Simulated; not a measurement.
# Ca$_{3}$PbO as a strained film

All numbers below come from DFT PBEsol, scalar-relativistic, plane waves, PAW. Run with 420 eV cutoff, 8×8×8 k-mesh, Gaussian smearing of 0.10 eV, no spin polarisation.

Starting point, cell and atoms relaxed:

```
Ca Pb O
1.0
     4.79943    0.00000    0.00000
     0.00000    4.79943    0.00000
     0.00000    0.00000    4.79943
Ca Pb O
3 1 1
Direct
  0.00000 0.50000 0.50000
  0.50000 0.00000 0.50000
  0.50000 0.50000 0.00000
  0.00000 0.00000 0.00000
  0.50000 0.50000 0.50000
```

The a-b plane is strained alike in both directions, as on a substrate, while c and the atoms relax within the symmetry that the strain leaves. Stress is positive in compression; energies are free energies at the smearing used, per atom. In a metal the modulus and the response of c depend on the k mesh and the smearing, and in simple metals such as Al they can be off by tens of per cent.

Spin–orbit coupling is left out, which can shift energies with elements as heavy as these.

| strain (%) | c (Å) | σ in plane (GPa) | ΔE (meV/atom) |
| --- | --- | --- | --- |
| -3.0 | 4.8791 | 4.46 | 17.36 |
| -2.0 | 4.8511 | 2.82 | 7.47 |
| -1.0 | 4.8247 | 1.34 | 1.81 |
| +0.0 | 4.7994 | 0.00 | 0.00 |
| +1.0 | 4.7751 | -1.20 | 1.70 |
| +2.0 | 4.7511 | -2.27 | 6.56 |
| +3.0 | 4.7274 | -3.21 | 14.25 |

Problem. Get the biaxial modulus twice, from the stresses and from the energies of the innermost pair.

Solution. From stress: M = −Δσ/Δε = (1.34 − (-1.20)) / 0.020 = 127 GPa. Two in-plane directions each store σε/2, so the energy density is Mε²: M = (mean ΔE)/(V ε²) = 1.75 meV / (22.111 Å³ × 0.010²) × 0.16022 GPa Å³/meV = 127 GPa. The two agree.

Problem. How well does Mε², with M from the stresses, predict the outermost points?

Solution. 15.8 meV predicted against 17.4 computed at -3.0 %; 15.8 meV predicted against 14.3 computed at +3.0 %. Compression costs more than stretching, the usual sign of bonds that stiffen as they shorten.

Problem. How does c respond, and up to what thickness can a film with 1 % or 2 % misfit stay coherent on a thick substrate?

Solution. c answers with ε_c = −0.52 ε. In an isotropic solid that ratio is 2ν/(1 − ν), so ν = r/(2 + r) = 0.21. A film of thickness h stores Mε²h per area, 12.7 mJ/m² per nm at 1 %. The Matthews–Blakeslee balance for pure edge misfit dislocations, h = b/(8πf(1 + ν)) × (ln(h/b) + 1), with b taken as the in-plane vector a = 4.80 Å, solved by iteration, gives 5.4 nm at f = 1 % and 1.9 nm at 2 %. This is an isotropic estimate in which the moduli cancel; the real Burgers vector, glide system, anisotropy and slow kinetics can shift it by a factor of a few, mostly upward.

Wall-clock times with 5 atoms in the input, where recorded: PBEsol single point, 7.7 s; PBEsol cell relaxation (6 runs), 45 to 62 s each. They ran on one thread of Arm Neoverse V1. Launch command: `dft run input.yaml --threads 1 --pin off --max-ram 2560MiB --backend cpu --events-out ev --progress --plain --runs-dir out`. The times give a sense of scale, and aren't a controlled comparison. The hosts were shared with other jobs. The program was a development build.
